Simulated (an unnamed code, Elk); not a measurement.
Band table of CuI

```
Cu I
1.0
     4.32432    0.00000    0.00000
    -2.16216    3.74497    0.00000
     0.00000    0.00000    7.11355
Cu I
2 2
Direct
  0.33333 0.66667 0.00000
  0.66667 0.33333 0.50000
  0.33333 0.66667 0.38500
  0.66667 0.33333 0.88500
```

Atoms are numbered in the order listed.

The cell is COD entry 9008867, as deposited and not checked against the literature; nothing was relaxed. The listed cell was then made from it by scaling, straining or moving an atom.

Spin–orbit coupling is left out, though it moves levels of the heavy atoms by tenths of an eV or more.

The calculation used DFT, PBE, all-electron APW+lo, Dirac cores, scalar-relativistic bands in Elk 11.2.3 with local patches.

The runs use a Γ-centred 9×9×5 k mesh, Fermi–Dirac smearing of 0.0544 eV, R·Kmax = 8 on the mean sphere radius, lmax = 10, no spin polarisation; the unnamed code's LAPW agrees with Elk's plain run of this crystal within 0.15 eV in the gap (where the two part, Elk's levels and gaps are left out).

Path points, in fractions of the reciprocal vectors: Γ (0.000, 0.000, 0.000), M (0.500, 0.000, 0.000), K (0.333, 0.333, 0.000), A (0.000, 0.000, 0.500), L (0.500, 0.000, 0.500), H (0.333, 0.333, 0.500). Levels in eV from the valence-band top; bands 17 to 49, counted from the lowest band of the run. The gap is 1.06 eV, direct at Γ.

```
# k(1/Å) point b17 b18 b19 b20 b21 b22 b23 b24 b25 b26 b27 b28 b29 b30 b31 b32 b33 b34 b35 b36 b37 b38 b39 b40 b41 b42 b43 b44 b45 b46 b47 b48 b49
0.000 Γ -13.88 -13.39 -5.32 -3.62 -3.62 -3.57 -3.57 -3.39 -1.80 -1.80 -1.69 -1.69 -1.64 -0.59 -0.59 -0.16 0.00 0.00 1.06 1.86 4.86 4.86 5.01 5.91 5.91 7.65 8.10 8.11 8.11 9.00 9.75 9.75 9.75
0.168 - -13.84 -13.37 -5.26 -3.78 -3.71 -3.63 -3.55 -3.39 -1.81 -1.80 -1.71 -1.69 -1.62 -0.83 -0.68 -0.37 -0.21 -0.07 1.55 2.26 4.57 5.03 5.16 5.77 6.18 7.15 7.57 7.93 8.74 9.53 10.17 10.21 10.49
0.336 - -13.74 -13.31 -5.11 -4.19 -4.08 -3.66 -3.54 -3.39 -1.86 -1.80 -1.74 -1.68 -1.59 -1.22 -0.91 -0.83 -0.37 -0.26 2.24 2.80 4.43 5.11 5.40 6.11 6.43 6.91 7.20 7.85 9.35 10.26 10.96 11.29 11.77
0.503 - -13.59 -13.25 -5.02 -4.58 -4.43 -3.69 -3.53 -3.42 -1.89 -1.79 -1.77 -1.67 -1.56 -1.48 -1.20 -1.15 -0.60 -0.49 2.66 2.81 4.49 5.07 5.62 6.56 6.93 7.18 7.92 8.41 8.96 10.42 11.47 11.81 12.86
0.671 - -13.44 -13.21 -5.25 -4.90 -4.31 -3.71 -3.52 -3.52 -1.88 -1.80 -1.76 -1.67 -1.63 -1.52 -1.48 -1.33 -0.81 -0.67 2.68 2.81 4.21 5.41 5.62 6.71 7.24 8.36 9.03 9.08 9.57 9.83 11.57 12.05 12.64
0.839 M -13.37 -13.21 -5.37 -5.02 -4.15 -3.72 -3.60 -3.52 -1.84 -1.81 -1.74 -1.69 -1.66 -1.66 -1.47 -1.39 -0.89 -0.75 2.64 2.82 4.09 5.60 5.67 6.52 7.42 8.80 9.64 9.64 10.09 10.74 11.47 11.55 11.69
0.960 - -13.36 -13.20 -5.33 -5.00 -4.13 -3.81 -3.64 -3.57 -1.84 -1.81 -1.75 -1.74 -1.64 -1.64 -1.47 -1.39 -0.95 -0.80 2.89 3.01 4.05 5.48 5.66 6.76 7.34 8.75 9.44 9.47 9.71 10.83 10.91 11.60 11.89
1.081 - -13.33 -13.21 -5.21 -4.94 -4.14 -3.99 -3.80 -3.63 -1.84 -1.83 -1.80 -1.78 -1.62 -1.58 -1.46 -1.36 -1.08 -0.90 3.43 3.52 3.93 5.54 5.65 7.11 7.15 8.22 8.68 9.45 9.81 10.17 10.50 11.26 12.49
1.202 - -13.29 -13.22 -5.04 -4.88 -4.39 -3.99 -3.94 -3.70 -1.89 -1.83 -1.82 -1.81 -1.60 -1.51 -1.48 -1.29 -1.20 -1.04 3.61 3.98 4.11 5.88 5.96 6.78 7.33 7.81 7.96 9.26 9.29 9.71 10.83 11.29 12.97
1.323 K -13.24 -13.24 -4.89 -4.89 -4.55 -4.07 -3.82 -3.82 -1.90 -1.83 -1.83 -1.82 -1.59 -1.48 -1.48 -1.24 -1.19 -1.19 3.56 4.19 4.19 6.34 6.34 6.54 7.19 7.19 8.30 8.94 8.94 9.54 10.68 12.27 12.79
1.485 - -13.32 -13.20 -4.97 -4.93 -4.31 -4.08 -3.91 -3.64 -1.89 -1.83 -1.80 -1.79 -1.60 -1.55 -1.43 -1.38 -1.09 -1.01 3.70 3.84 4.19 5.77 5.94 6.45 6.95 7.81 8.31 8.88 9.74 10.31 10.90 11.64 12.01
1.646 - -13.45 -13.21 -4.97 -4.84 -4.31 -3.99 -3.75 -3.49 -1.89 -1.82 -1.76 -1.68 -1.58 -1.56 -1.49 -1.33 -0.86 -0.78 3.39 3.90 4.12 4.93 5.65 6.26 6.83 7.31 8.66 9.20 10.07 10.65 11.14 11.58 12.08
1.808 - -13.60 -13.25 -4.96 -4.53 -4.36 -3.76 -3.62 -3.41 -1.88 -1.82 -1.75 -1.68 -1.56 -1.43 -1.26 -1.14 -0.57 -0.54 2.88 3.48 4.39 4.71 5.53 5.79 6.87 7.19 8.12 8.22 9.88 10.13 11.14 11.75 12.21
1.969 - -13.75 -13.32 -5.12 -4.10 -4.08 -3.65 -3.57 -3.39 -1.85 -1.81 -1.73 -1.68 -1.60 -1.17 -0.95 -0.78 -0.34 -0.28 2.24 2.92 4.30 5.15 5.40 5.66 6.77 6.91 7.11 7.89 9.48 10.23 10.49 11.55 11.58
2.130 - -13.85 -13.37 -5.27 -3.76 -3.73 -3.62 -3.56 -3.39 -1.81 -1.80 -1.70 -1.69 -1.62 -0.81 -0.68 -0.34 -0.20 -0.07 1.52 2.24 4.59 5.01 5.16 5.77 6.16 7.26 7.47 8.01 8.69 9.50 10.05 10.31 10.41
2.292 Γ -13.88 -13.39 -5.32 -3.62 -3.62 -3.57 -3.57 -3.39 -1.80 -1.80 -1.69 -1.69 -1.64 -0.59 -0.59 -0.16 0.00 0.00 1.06 1.86 4.86 4.86 5.01 5.91 5.91 7.65 8.10 8.11 8.11 9.00 9.75 9.75 9.75
2.439 - -13.85 -13.43 -5.21 -3.62 -3.62 -3.57 -3.57 -3.54 -1.79 -1.79 -1.69 -1.69 -1.58 -0.55 -0.55 -0.45 -0.04 -0.04 1.47 1.91 4.83 4.89 4.89 5.79 5.79 7.19 8.14 8.32 8.32 9.59 9.73 10.02 10.02
2.586 - -13.77 -13.53 -4.89 -3.93 -3.61 -3.61 -3.58 -3.58 -1.76 -1.76 -1.71 -1.71 -1.43 -0.86 -0.45 -0.45 -0.16 -0.16 2.03 2.04 4.73 5.01 5.01 5.51 5.51 6.23 8.36 8.90 8.90 9.31 10.53 10.53 10.94
2.734 A -13.65 -13.65 -4.43 -4.43 -3.60 -3.60 -3.60 -3.60 -1.73 -1.73 -1.73 -1.73 -1.19 -1.19 -0.31 -0.31 -0.31 -0.31 2.17 2.17 5.22 5.22 5.22 5.22 5.26 5.26 8.77 8.77 9.78 9.78 9.78 9.78 12.02
2.873 - -13.63 -13.63 -4.45 -4.45 -3.64 -3.64 -3.60 -3.60 -1.74 -1.74 -1.74 -1.74 -1.19 -1.19 -0.49 -0.49 -0.38 -0.38 2.45 2.45 4.74 4.74 5.38 5.38 5.57 5.57 8.88 8.88 9.64 9.64 9.90 9.90 11.71
3.013 - -13.57 -13.57 -4.57 -4.57 -3.72 -3.72 -3.60 -3.60 -1.75 -1.75 -1.74 -1.74 -1.21 -1.21 -0.82 -0.82 -0.54 -0.54 2.93 2.93 4.37 4.37 5.68 5.68 5.82 5.82 8.91 8.91 9.40 9.40 10.50 10.50 11.60
3.153 - -13.48 -13.48 -4.83 -4.83 -3.72 -3.72 -3.61 -3.61 -1.76 -1.76 -1.74 -1.74 -1.31 -1.31 -1.02 -1.02 -0.73 -0.73 2.98 2.98 4.32 4.32 5.98 5.98 6.37 6.37 8.73 8.73 9.33 9.33 11.25 11.25 12.21
3.293 - -13.39 -13.39 -5.13 -5.13 -3.66 -3.66 -3.61 -3.61 -1.76 -1.76 -1.73 -1.73 -1.48 -1.48 -1.06 -1.06 -0.91 -0.91 2.77 2.77 4.18 4.18 6.73 6.73 6.83 6.83 8.68 8.68 9.65 9.65 11.67 11.67 13.52
3.433 - -13.31 -13.31 -5.36 -5.36 -3.62 -3.62 -3.60 -3.60 -1.75 -1.75 -1.72 -1.72 -1.62 -1.62 -1.07 -1.07 -1.04 -1.04 2.60 2.60 3.99 3.99 7.05 7.05 7.29 7.29 9.15 9.15 10.44 10.44 11.97 11.97 13.17
3.572 L -13.29 -13.29 -5.44 -5.44 -3.62 -3.62 -3.57 -3.57 -1.73 -1.73 -1.71 -1.71 -1.69 -1.69 -1.09 -1.09 -1.08 -1.08 2.53 2.53 3.91 3.91 7.10 7.10 7.42 7.42 9.71 9.71 11.19 11.19 11.87 11.87 12.48
3.693 - -13.28 -13.28 -5.41 -5.41 -3.77 -3.77 -3.50 -3.50 -1.76 -1.76 -1.70 -1.70 -1.67 -1.67 -1.19 -1.19 -1.03 -1.03 2.69 2.69 4.03 4.03 6.55 6.55 7.78 7.78 9.53 9.53 11.10 11.10 11.81 11.81 12.56
3.815 - -13.27 -13.27 -5.34 -5.34 -4.00 -4.00 -3.44 -3.44 -1.80 -1.80 -1.70 -1.70 -1.63 -1.63 -1.32 -1.32 -1.02 -1.02 2.98 2.98 4.44 4.44 5.95 5.95 7.74 7.74 9.25 9.25 10.82 10.82 12.34 12.34 12.86
3.936 - -13.25 -13.25 -5.26 -5.26 -4.23 -4.23 -3.41 -3.41 -1.84 -1.84 -1.69 -1.69 -1.58 -1.58 -1.41 -1.41 -1.01 -1.01 3.16 3.16 5.01 5.01 5.61 5.61 7.51 7.51 8.61 8.61 11.04 11.04 12.60 12.60 13.44
4.057 H -13.24 -13.24 -5.22 -5.22 -4.32 -4.32 -3.40 -3.40 -1.86 -1.86 -1.68 -1.68 -1.55 -1.55 -1.46 -1.46 -1.01 -1.01 3.20 3.20 5.16 5.16 5.64 5.64 7.81 7.81 7.87 7.87 11.17 11.17 12.65 12.65 13.81
4.218 - -13.26 -13.26 -5.24 -5.24 -4.19 -4.19 -3.42 -3.42 -1.83 -1.83 -1.69 -1.69 -1.59 -1.59 -1.39 -1.39 -1.01 -1.01 3.19 3.19 5.04 5.04 5.63 5.63 6.94 6.94 9.13 9.13 11.16 11.16 12.44 12.44 12.86
4.380 - -13.33 -13.33 -5.16 -5.16 -3.96 -3.96 -3.49 -3.49 -1.78 -1.78 -1.71 -1.71 -1.55 -1.55 -1.25 -1.25 -0.99 -0.99 3.25 3.25 4.70 4.70 5.66 5.66 6.54 6.54 9.48 9.48 10.83 10.83 12.08 12.08 12.51
4.541 - -13.43 -13.43 -4.92 -4.92 -3.80 -3.80 -3.58 -3.58 -1.76 -1.76 -1.73 -1.73 -1.37 -1.37 -1.09 -1.09 -0.88 -0.88 3.34 3.34 4.35 4.35 5.46 5.46 6.65 6.65 8.90 8.90 9.74 9.74 11.63 11.63 12.83
4.702 - -13.54 -13.54 -4.63 -4.63 -3.74 -3.74 -3.60 -3.60 -1.75 -1.75 -1.74 -1.74 -1.22 -1.22 -0.89 -0.89 -0.63 -0.63 3.15 3.15 4.25 4.25 5.50 5.50 6.15 6.15 8.86 8.86 9.35 9.35 10.88 10.88 11.75
4.864 - -13.62 -13.62 -4.46 -4.46 -3.66 -3.66 -3.60 -3.60 -1.74 -1.74 -1.74 -1.74 -1.19 -1.19 -0.54 -0.54 -0.40 -0.40 2.54 2.54 4.66 4.66 5.43 5.43 5.61 5.61 8.91 8.91 9.57 9.57 9.98 9.98 11.69
5.025 A -13.65 -13.65 -4.43 -4.43 -3.60 -3.60 -3.60 -3.60 -1.73 -1.73 -1.73 -1.73 -1.19 -1.19 -0.31 -0.31 -0.31 -0.31 2.17 2.17 5.22 5.22 5.22 5.22 5.26 5.26 8.77 8.77 9.78 9.78 9.78 9.78 12.02
```

Wall times with 4 atoms in the input: unnamed code, 6.3 min, on one thread of Arm Neoverse V2 or Intel Xeon 6975P-C (Granite Rapids), where recorded. The times give a sense of scale. Some hosts were shared, so the times are rough. The unnamed code was a development build.
